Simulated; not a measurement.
# TiBrO: magnetic states, part 2 of 4

The task, for TiBrO: make a base run at the listed cell, then find which magnetic order is lowest.

DFT PBE, scalar-relativistic, plane waves, PAW. The steps go on from the part before.

## (4) Start: no spin polarisation

The input, input.yaml:

```yaml
crystal:
  lattice:
    - [3.487, 0.0, 0.0]
    - [0.0, 3.787, 0.0]
    - [0.0, 0.0, 8.529]
  atoms:
    - { symbol: Ti, position: [0.0, 0.5, 0.1108] }
    - { symbol: Ti, position: [0.5, 0.0, 0.8892] }
    - { symbol: Br, position: [0.5, 0.5, 0.328] }
    - { symbol: Br, position: [0.0, 0.0, 0.672] }
    - { symbol: O, position: [0.5, 0.5, 0.945] }
    - { symbol: O, position: [0.0, 0.0, 0.055] }
basis:
  ecutwfc: 420
kpoints:
  mp_grid: { grid: [10, 10, 4] }
hamiltonian:
  xc: pbe
scf:
  occupations: { method: gaussian, width: 0.1 }
  lower_state_search: "off"
output:
  forces: true
  stress: true
  eigenvalues: true
  write_density: true
  write_potential: true
  elf: true
  volumetric_format: npy
```

Command:

```bash
$ dft run input.yaml --threads 1 --pin off --max-ram 2560MiB --backend cpu --events-out ev --progress --plain --runs-dir out
```

The program printed:

```text
Warning: RAYON_NUM_THREADS=1 ignored (pool sized by the plan → 1); use --threads N
Engine: dft, x86_64-unknown-linux-gnu
Pseudopotentials: kind: paw
Pseudopotential: Ti, paw, valence charge 12, recommended cutoff 420 eV (normal), Ti.paw
Pseudopotential: Br, paw, valence charge 7, recommended cutoff 420 eV (normal), Br.paw
Pseudopotential: O, paw, valence charge 6, recommended cutoff 420 eV (normal), O.paw
Functional definition: PBE
  parameter kappa = 0.804
  parameter beta = 0.06672455060314922
  exchange = pbe_x(kappa = kappa, mu = beta*pi^2/3)
  correlation = pbe_c(beta = beta)
Crystal: 6 atoms, lattice volume = 112.628 Å³
Basis set: ecut = 420 eV, 2215 PW (Γ), exchange–correlation on 48×54×120 points (8 copies of the dense FFT grid, shifted against one another)
Bands: 31, of which v1, the nominal top of the filled ones, is band 25 counted from 1 (24 counted from 0)
Symmetry: 8 space group operations
Space group: Pmmn (ITA 59), of the structure as read, at distance tolerance 4.8e-5 Å
k-points: 108 of 400
Non-local potential: Ti, projectors of the file, l = 0: 3, l = 1: 2, l = 2: 3, l = 3: 1
Non-local potential: Br, projectors of the file, l = 0: 2, l = 1: 2, l = 2: 2
Non-local potential: O, projectors of the file, l = 0: 2, l = 1: 2, l = 2: 1
PAW form: soft (Blöchl's): semilocal exchange-correlation on the pseudo side does not see the compensation charge
PAW one-centre angular grid: Ti, 590 points (default); XC on 64 Gauss nodes
PAW one-centre angular grid: Br, 110 points (default); XC on 64 Gauss nodes
PAW one-centre angular grid: O, 110 points (default); XC on 64 Gauss nodes
Initial density: superposition of atomic densities (neutral atoms: chi_scale 0, normalization atom), corrected by the library's trained network
Initial wavefunctions: pseudopotential atomic-orbital guess
Functional: x = pbe(κ = 0.804, μ = 0.2195149727645171), c = pbe(β = 0.06672455060314922)
SCF iter   1: F=—  HF=-11708.010861 eV  |F-HF|=—  |Δ(HF+E_count)|=         —  Δρ=5.18e-3  dr2=1.57e-2  ethr=1.77e-3  ⟨swp⟩=6.1  Hψ=14974  notcnv=0
preconditioner: auto → LDOS  [metal: Δε(μ)=0.006 eV  Ē_g=8.793 eV  σ=0.100 eV  W_gap=0.04  n_scr=26 (ndim 8)  ℏωp=20.4 eV  f_vac=0.069  D(μ)=5.90/eV (n_scr^D=56)  β→1.0]
SCF iter   2: F=—  HF=-11708.011087 eV  |F-HF|=—  |Δ(HF+E_count)|=   2.26e-4  Δρ=2.27e-3  dr2=2.88e-3  ethr=3.13e-5  ⟨swp⟩=2.0  Hψ=7101  notcnv=0
SCF iter   3: F=—  HF=-11708.009988 eV  |F-HF|=—  |Δ(HF+E_count)|=   1.10e-3  Δρ=5.27e-4  dr2=3.24e-4  ethr=5.75e-6  ⟨swp⟩=2.0  Hψ=5862  notcnv=0
SCF iter   4: F=—  HF=-11708.009972 eV  |F-HF|=—  |Δ(HF+E_count)|=   1.69e-5  Δρ=1.90e-4  dr2=4.76e-5  ethr=6.49e-7  ⟨swp⟩=2.0  Hψ=4703  notcnv=0
SCF iter   5: F=—  HF=-11708.009939 eV  |F-HF|=—  |Δ(HF+E_count)|=   3.21e-5  Δρ=7.76e-5  dr2=1.23e-5  ethr=9.51e-8  ⟨swp⟩=2.9  Hψ=6678  notcnv=0
SCF iter   6: F=—  HF=-11708.009938 eV  |F-HF|=—  |Δ(HF+E_count)|=   9.18e-7  Δρ=2.33e-5  dr2=4.92e-7  ethr=2.45e-8  ⟨swp⟩=2.0  Hψ=4412  notcnv=0
SCF iter   7: F=-11708.009938 eV  HF=-11708.009938 eV  |F-HF|=1.67e-8  |Δ(HF+E_count)|=   2.96e-8  Δρ=4.78e-6  dr2=1.89e-8  ethr=2.00e-10  ⟨swp⟩=12.6  Hψ=26799  notcnv=0
SCF 1 converged in 7 iterations: F = -11708.009938 eV  dr2 = 1.89e-8
SCF converged after 7 iterations
Free energy (F): -11708.009938 eV
Harris-Foulkes:  -11708.009938 eV  (|F-HF|=1.67e-8)
Internal energy: -11707.980573 eV  (E = F + TS)
E sigma→0 (E₀):  -11707.995256 eV
Entropy (-TS):   -0.029366 eV (-4.894 meV/atom)
Fermi energy:    8.186702 eV
--- Per-component energies (eV) ---
  E_band       = -514.616287
  E_kinetic    = 1160.868708
  E_local      = -5786.196316  (includes V_loc(G=0)·N_el)
  E_nonlocal   = 251.594684
  E_hartree    = 2466.275163
  E_xc         = -871.631207
  E_vxc        = -639.548026  (∫ρ·V_xc dr)
  E_paw        = -6903.437757  (= ΣΔE_a)
  E_vpaw       = -433.897806  (= ΣTr[D̂ρ^β])
  E_aug_tail   = 0.005239  (compensation charges beyond the density's cutoff)
  E_ewald      = -2025.459087
  E_smearing   = -0.029366  (= −TS)
  E_closure    = 0.000000  (closes the sum)
  Σ components = -11708.009938   (vs F -11708.009938, Δ=0.00e0)
--- Forces (eV/Å), atoms counted from 1 ---
  atom   1  Ti     0.00000000     0.00000000    -0.43376202
  atom   2  Ti     0.00000000     0.00000000     0.43376202
  atom   3  Br     0.00000000     0.00000000     0.04107373
  atom   4  Br     0.00000000     0.00000000    -0.04107373
  atom   5  O      0.00000000     0.00000000    -0.05335007
  atom   6  O      0.00000000     0.00000000     0.05335007
  max |Σ_I F_I| component: 4.86e-17 eV/Å
--- Stress (GPa, compression-positive) ---
       -3.012015       0.000000       0.000000
        0.000000       1.692574       0.000000
        0.000000       0.000000       0.813857
  P = ⅓ Tr σ = -0.1685 GPa (-1.685 kbar)
--- Band table (eV; the first three rows and the last of 108) ---
  k-point 0: bands = ["-50.3506", "-50.3191", "-26.8296", "-26.7298", "-26.5972", "-26.5373", "-26.4702", "-26.4597", "-12.4445", "-11.6972", "-8.3666", "-8.1852", "1.2834", "1.4796", "1.7290", "1.7891", "2.9581", "3.4400", "3.6524", "4.5044", "4.5126", "4.6473", "4.9234", "4.9919", "7.6840", "7.6920", "8.0664", "8.6605", "9.3645", "9.5381", "9.9730"]
  k-point 1: bands = ["-50.3506", "-50.3191", "-26.8296", "-26.7298", "-26.5972", "-26.5373", "-26.4702", "-26.4597", "-12.4443", "-11.6972", "-8.3858", "-8.1652", "1.2834", "1.3444", "1.7894", "1.8239", "3.1750", "3.4278", "3.6517", "4.2762", "4.5718", "4.6381", "4.9322", "4.9358", "7.6920", "7.6938", "8.0627", "8.6604", "9.3217", "9.5766", "9.9452"]
  k-point 2: bands = ["-50.3506", "-50.3191", "-26.8296", "-26.7298", "-26.5972", "-26.5373", "-26.4702", "-26.4597", "-12.4441", "-11.6972", "-8.4019", "-8.1482", "1.2563", "1.2833", "1.7898", "1.8717", "3.4162", "3.5930", "3.6512", "3.8411", "4.6297", "4.6773", "4.8340", "4.9476", "7.6921", "7.7054", "8.0571", "8.6603", "9.2891", "9.6050", "9.9274"]
  k-point 107: bands = ["-50.3279", "-50.3279", "-26.8950", "-26.8950", "-26.5488", "-26.5488", "-26.5103", "-26.5103", "-11.4341", "-11.4341", "-7.7482", "-7.7482", "0.3257", "0.3257", "2.0954", "2.0954", "2.4917", "2.4917", "2.5133", "2.5133", "3.6233", "3.6233", "4.0953", "4.0953", "8.4705", "8.4705", "8.7410", "8.7410", "9.2366", "9.2366", "10.1119"]
```

It took 22 s on 1 thread of Intel Xeon at 2.80GHz (Skylake/Cascade Lake), shared host; peak memory 0.6 GiB.

Density in a lattice plane of the grid's cell (edges 3.49 and 8.53 Å, at 0.000 of the third edge), which holds Ti and Br and O.

Values in e/Å³, 12 rows by 6 columns:
```
0.21 0.22 3.03 9.20 3.03 0.22
0.25 0.25 1.45 6.03 1.45 0.25
1.10 0.93 0.34 0.24 0.34 0.93
0.12 1.15 0.35 0.10 0.35 1.15
1.06 0.65 0.14 0.04 0.14 0.65
0.11 0.07 0.03 0.02 0.03 0.07
0.01 0.01 0.02 0.03 0.02 0.01
0.01 0.02 0.03 0.05 0.03 0.02
0.03 0.03 0.03 0.04 0.03 0.03
0.38 0.18 0.04 0.02 0.04 0.18
6.35 1.59 0.15 0.05 0.15 1.59
3.42 1.01 0.28 0.47 0.28 1.01
```
Columns run along the first of these edges and rows up along the second, over one cell in 6 and 12 even steps from the bottom left corner. Atoms in the plane (fractional): Ti at (0.50, 0.89), Br at (0.00, 0.67), O at (0.00, 0.06).

ELF in the same plane.

Ten even steps from '0' (0.01) to '9' (0.88):
```
7512777215
1116505611
3214646412
8852464258
7997212799
0299414992
0188404881
7998202899
9985000589
6530000035
0000000000
0000000000
0000000000
0000000000
0000000000
4310000013
8851000158
7984000489
2795101597
8971141179
```
Columns run along the first of these edges and rows up along the second, over one cell in 10 and 20 even steps from the bottom left corner. Atoms in the plane (fractional): Ti at (0.50, 0.89), Br at (0.00, 0.67), O at (0.00, 0.06).

Both are smooth fields of the valence electrons: close to the nuclei they are not physical.

Outside the cores ELF peaks at 0.91 beside Br, off the lines to its neighbours, 0.9 Å from Br; 0.88 in the shell around Br, 0.9 Å from Br; 0.84 in the shell around O, 0.6 Å from O.

Read-out: -1951.3325 eV/atom at zero smearing, pressure -0.17 GPa, largest force 0.434 eV/Å and no gap on the mesh.

## (5) Magnetic start: ferromagnetic

input.yaml: that of step 4 with these lines changed.

```diff
@@ -6,4 +6,4 @@
   atoms:
-    - { symbol: Ti, position: [0.0, 0.5, 0.1108] }
-    - { symbol: Ti, position: [0.5, 0.0, 0.8892] }
+    - { symbol: Ti, position: [0.0, 0.5, 0.1108], spin: 1.0 }
+    - { symbol: Ti, position: [0.5, 0.0, 0.8892], spin: 1.0 }
     - { symbol: Br, position: [0.5, 0.5, 0.328] }
@@ -25,5 +25,4 @@
   eigenvalues: true
-  write_density: true
-  write_potential: true
-  elf: true
-  volumetric_format: npy
+  populations: true
+magnetization:
+  spin_polarized: true
```

Command:

```bash
$ dft run input.yaml --threads 1 --pin off --max-ram 2560MiB --backend cpu --events-out ev --progress --plain --runs-dir out
```

The program printed:

```text
Warning: RAYON_NUM_THREADS=1 ignored (pool sized by the plan → 1); use --threads N
[... 10 set-up lines as earlier in the session ...]
Crystal: 6 atoms, lattice volume = 112.628 Å³
Basis set: ecut = 420 eV, 2215 PW (Γ), exchange–correlation on 48×54×120 points (8 copies of the dense FFT grid, shifted against one another)
Bands: 32, of which v1, the nominal top of the filled ones, is band 25 counted from 1 (24 counted from 0)
[... 2 set-up lines as earlier in the session ...]
Magnetic group: BNS 59.405 (UNI 503), of the structure as read, at distance tolerance 4.8e-5 Å
k-points: 108 of 400
[... 8 set-up lines as earlier in the session ...]
Starting moments: Σ|m| = 2 μB on 2 of 6 sites
[... 2 set-up lines as earlier in the session ...]
SCF iter   1: F=—  HF=-11709.000500 eV  |F-HF|=—  |Δ(HF+E_count)|=         —  Δρ=3.19e-2 (↑3.04e-2 ↓3.19e-2)  dr2=8.79e0  dr2_m=1.16e-1  M=1.889 μB ∫|m|=2.132 μB  β_m=0.30  ethr=3.10e-3  ⟨swp⟩=6.2  Hψ=30869  notcnv=0
preconditioner: auto → Kerker (q_TF=auto, 2.383 Å⁻¹)  [metal: Δε(μ)=0.001 eV  Ē_g=8.042 eV  σ=0.100 eV  W_gap=0.01  n_scr=26 (ndim 8)  ℏωp=20.4 eV  f_vac=0.030  D(μ)=6.49/eV (n_scr^D=56)]
spin=Collinear: Kerker preconditioning applied to the charge; magnetization (m = ρ↑ − ρ↓) channel mixes plain (no charge-response kernel on spin).
SCF iter   2: F=—  HF=-11708.327033 eV  |F-HF|=—  |Δ(HF+E_count)|=   6.73e-1  Δρ=1.66e-2 (↑1.66e-2 ↓1.64e-2)  dr2=2.34e0  dr2_m=8.03e-2  M=1.938 μB ∫|m|=2.029 μB  β_m=0.30  ethr=3.10e-3  ⟨swp⟩=2.2  Hψ=10414  notcnv=0  defer=236
SCF iter   3: F=—  HF=-11708.215682 eV  |F-HF|=—  |Δ(HF+E_count)|=   1.11e-1  Δρ=1.23e-2 (↑1.23e-2 ↓9.93e-3)  dr2=9.37e-1  dr2_m=5.08e-2  M=1.973 μB ∫|m|=2.034 μB  β_m=0.30  ethr=3.10e-3  ⟨swp⟩=2.0  Hψ=8483  notcnv=0  defer=236
SCF iter   4: F=—  HF=-11708.132862 eV  |F-HF|=—  |Δ(HF+E_count)|=   8.28e-2  Δρ=7.99e-3 (↑7.99e-3 ↓6.16e-3)  dr2=1.28e-1  dr2_m=3.10e-2  M=1.987 μB ∫|m|=2.033 μB  β_m=0.30  ethr=1.87e-3  ⟨swp⟩=2.3  Hψ=11224  notcnv=0  defer=245
SCF iter   5: F=—  HF=-11708.143549 eV  |F-HF|=—  |Δ(HF+E_count)|=   1.07e-2  Δρ=4.90e-3 (↑4.90e-3 ↓4.62e-3)  dr2=6.59e-2  dr2_m=1.95e-2  M=1.998 μB ∫|m|=2.051 μB  β_m=1.00  ethr=2.55e-4  ⟨swp⟩=2.7  Hψ=12982  notcnv=0  defer=251
SCF iter   6: F=—  HF=-11708.167644 eV  |F-HF|=—  |Δ(HF+E_count)|=   2.41e-2  Δρ=2.99e-3 (↑2.99e-3 ↓2.02e-3)  dr2=3.17e-2  dr2_m=1.82e-3  M=2.000 μB ∫|m|=2.065 μB  β_m=0.30  ethr=1.32e-4  ⟨swp⟩=2.5  Hψ=12383  notcnv=0  defer=251
SCF iter   7: F=—  HF=-11708.175671 eV  |F-HF|=—  |Δ(HF+E_count)|=   8.03e-3  Δρ=1.48e-3 (↑1.24e-3 ↓1.48e-3)  dr2=5.87e-3  dr2_m=5.54e-4  M=2.000 μB ∫|m|=2.059 μB  β_m=0.30  ethr=6.35e-5  ⟨swp⟩=2.9  Hψ=13216  notcnv=0  defer=251
Mixer restart at iter 7: flushing history
spin-set hold released at iteration 7 (site moments contracting): the magnetisation degrees of freedom join the quasi-Newton model from the next iteration; the mixer history was flushed
SCF iter   8: F=—  HF=-11708.178093 eV  |F-HF|=—  |Δ(HF+E_count)|=   2.42e-3  Δρ=1.10e-3 (↑8.58e-4 ↓1.10e-3)  dr2=4.13e-3  dr2_m=5.33e-4  M=2.000 μB ∫|m|=2.060 μB  β_m=0.64  ethr=1.17e-5  ⟨swp⟩=1.3  Hψ=7033  notcnv=0  defer=251
SCF iter   9: F=—  HF=-11708.182855 eV  |F-HF|=—  |Δ(HF+E_count)|=   4.76e-3  Δρ=8.97e-4 (↑8.97e-4 ↓3.74e-4)  dr2=2.07e-3  dr2_m=2.46e-4  M=2.000 μB ∫|m|=2.060 μB  β_m=0.82  ethr=8.26e-6  ⟨swp⟩=2.3  Hψ=11047  notcnv=0  defer=251
SCF iter  10: F=—  HF=-11708.183674 eV  |F-HF|=—  |Δ(HF+E_count)|=   8.19e-4  Δρ=7.18e-4 (↑7.18e-4 ↓5.40e-4)  dr2=1.93e-3  dr2_m=4.19e-5  M=2.000 μB ∫|m|=2.061 μB  β_m=0.72  ethr=4.14e-6  ⟨swp⟩=2.0  Hψ=10921  notcnv=0  defer=251
SCF iter  11: F=—  HF=-11708.183464 eV  |F-HF|=—  |Δ(HF+E_count)|=   2.09e-4  Δρ=1.21e-4 (↑1.21e-4 ↓1.07e-4)  dr2=3.14e-4  dr2_m=1.69e-6  M=2.000 μB ∫|m|=2.060 μB  β_m=0.82  ethr=3.87e-6  ⟨swp⟩=2.2  Hψ=10037  notcnv=0  defer=248
SCF iter  12: F=—  HF=-11708.183460 eV  |F-HF|=—  |Δ(HF+E_count)|=   4.03e-6  Δρ=7.30e-5 (↑7.30e-5 ↓5.17e-5)  dr2=9.63e-5  dr2_m=1.25e-6  M=2.000 μB ∫|m|=2.060 μB  β_m=0.91  ethr=6.27e-7  ⟨swp⟩=2.1  Hψ=8840  notcnv=0  defer=248
SCF iter  13: F=—  HF=-11708.183452 eV  |F-HF|=—  |Δ(HF+E_count)|=   8.30e-6  Δρ=6.08e-5 (↑6.08e-5 ↓1.81e-5)  dr2=8.66e-6  dr2_m=8.01e-7  M=2.000 μB ∫|m|=2.060 μB  β_m=0.95  ethr=1.93e-7  ⟨swp⟩=2.1  Hψ=9090  notcnv=0  defer=248
SCF iter  14: F=—  HF=-11708.183452 eV  |F-HF|=—  |Δ(HF+E_count)|=   4.78e-8  Δρ=1.02e-5 (↑1.02e-5 ↓7.01e-6)  dr2=3.41e-7  dr2_m=1.97e-8  M=2.000 μB ∫|m|=2.060 μB  β_m=0.98  ethr=1.73e-8  ⟨swp⟩=2.2  Hψ=11545  notcnv=0  defer=248
SCF iter  15: F=-11708.183452 eV  HF=-11708.183452 eV  |F-HF|=1.60e-8  |Δ(HF+E_count)|=   1.72e-7  Δρ=3.74e-6 (↑3.74e-6 ↓2.10e-6)  dr2=2.91e-8  dr2_m=2.58e-9  M=2.000 μB ∫|m|=2.060 μB  ethr=2.00e-10  ⟨swp⟩=9.3  Hψ=29246  notcnv=0
SCF 1 converged in 15 iterations: F = -11708.183452 eV  dr2 = 2.91e-8
SCF converged after 15 iterations
Magnetization: 2.0000 μB (26.0000 up, 24.0000 down)
Absolute magnetization: 2.0608 μB (∫|ρ↑−ρ↓|, with the PAW one-centre terms)
Spin contamination: 0.0082 ħ² per cell (⟨S²⟩ above its minimum at these occupations)
Per-site moments (μB) at R_I (Å): [(0.6463154977415633, 0.8053623191988615), (0.6463154977415632, 0.8053623191988614), (0.0016101062876254964, 1.0493682232365733), (0.0016101062876257473, 1.0493682232365729), (-0.0003152217531601291, 0.8053623191988614), (-0.0003152217531601498, 0.8053623191988615)]
Free energy (F): -11708.183452 eV
Harris-Foulkes:  -11708.183452 eV  (|F-HF|=1.60e-8)
Internal energy: -11708.161264 eV  (E = F + TS)
E sigma→0 (E₀):  -11708.172358 eV
Entropy (-TS):   -0.022188 eV (-3.698 meV/atom)
Fermi energy:    8.028674 eV
--- Per-component energies (eV) ---
  E_band       = -512.504523
  E_kinetic    = 1162.112372
  E_local      = -5790.174040  (includes V_loc(G=0)·N_el)
  E_nonlocal   = 252.770539
  E_hartree    = 2468.959167
  E_xc         = -872.106249
  E_vxc        = -640.110290  (∫ρ·V_xc dr)
  E_paw        = -6904.269210  (= ΣΔE_a)
  E_vpaw       = -435.018427  (= ΣTr[D̂ρ^β])
  E_aug_tail   = 0.005245  (compensation charges beyond the density's cutoff)
  E_ewald      = -2025.459087
  E_smearing   = -0.022188  (= −TS)
  E_closure    = -0.000000  (closes the sum)
  Σ components = -11708.183452   (vs F -11708.183452, Δ=0.00e0)
--- Forces (eV/Å), atoms counted from 1 ---
  atom   1  Ti     0.00000000     0.00000000    -0.50555932
  atom   2  Ti     0.00000000     0.00000000     0.50555932
  atom   3  Br     0.00000000     0.00000000     0.12128975
  atom   4  Br     0.00000000     0.00000000    -0.12128975
  atom   5  O      0.00000000     0.00000000     0.27606078
  atom   6  O      0.00000000     0.00000000    -0.27606078
  max |Σ_I F_I| component: 0.00e0 eV/Å
--- Stress (GPa, compression-positive) ---
        0.146239       0.000000       0.000000
        0.000000       2.867769       0.000000
        0.000000       0.000000       0.861093
  P = ⅓ Tr σ = 1.2917 GPa (12.917 kbar)
--- Band table (eV; the first three rows and the last of 216) ---
  k-point 0 ↑: bands = ["-50.6444", "-50.6133", "-27.0417", "-26.9443", "-26.9424", "-26.8775", "-26.8209", "-26.8013", "-12.4401", "-11.6806", "-8.3567", "-8.1761", "1.2485", "1.3904", "1.6757", "1.7849", "2.9537", "3.4458", "3.6478", "4.4910", "4.5036", "4.6420", "4.9147", "4.9932", "7.2003", "7.3294", "7.4522", "8.2752", "9.1708", "9.3529", "9.9254", "10.0088"]
  k-point 1 ↑: bands = ["-50.6444", "-50.6133", "-27.0417", "-26.9443", "-26.9424", "-26.8775", "-26.8209", "-26.8013", "-12.4399", "-11.6806", "-8.3763", "-8.1556", "1.2485", "1.2625", "1.7687", "1.7853", "3.1653", "3.4328", "3.6469", "4.2638", "4.5589", "4.6329", "4.9275", "4.9335", "7.2086", "7.3295", "7.4534", "8.2751", "9.1266", "9.3928", "9.8948", "9.9265"]
  k-point 2 ↑: bands = ["-50.6444", "-50.6133", "-27.0417", "-26.9443", "-26.9424", "-26.8775", "-26.8209", "-26.8013", "-12.4397", "-11.6807", "-8.3928", "-8.1383", "1.1766", "1.2484", "1.7857", "1.8189", "3.4207", "3.5794", "3.6462", "3.8251", "4.6245", "4.6619", "4.8382", "4.9397", "7.2180", "7.3295", "7.4527", "8.2750", "9.0928", "9.4223", "9.8758", "9.9095"]
  k-point 107 ↓: bands = ["-49.7718", "-49.7718", "-26.5389", "-26.5389", "-25.9013", "-25.9013", "-25.8798", "-25.8798", "-11.3953", "-11.3953", "-7.7269", "-7.7269", "0.4344", "0.4344", "2.1995", "2.1995", "2.5648", "2.5648", "2.5747", "2.5747", "3.6881", "3.6881", "4.1135", "4.1135", "8.7809", "8.7809", "9.5293", "9.5293", "9.8903", "9.8903", "10.3833", "10.3833"]
--- Löwdin populations: 6 sites ---
  site symbol       q [e]    m [muB]
     0     Ti     10.9711     0.9953
     1     Ti     10.9711     0.9953
     2     Br      7.2089    -0.0029
     3     Br      7.2089    -0.0029
     4      O      6.7236    -0.0046
     5      O      6.7236    -0.0046
  spilling = 0.003855 (of n_electrons = 50.000000)
```

Wall time 60 s (1 thread of Intel Xeon at 2.80GHz (Skylake/Cascade Lake), shared host); peak memory 0.8 GiB.

Result: -1951.3621 eV/atom at zero smearing, pressure 1.29 GPa, largest force 0.506 eV/Å and no gap on the mesh. Site moments in spheres: Ti +0.65 (×2) μB; cell moment 2.00 μB.

[end of part 2 of 4]
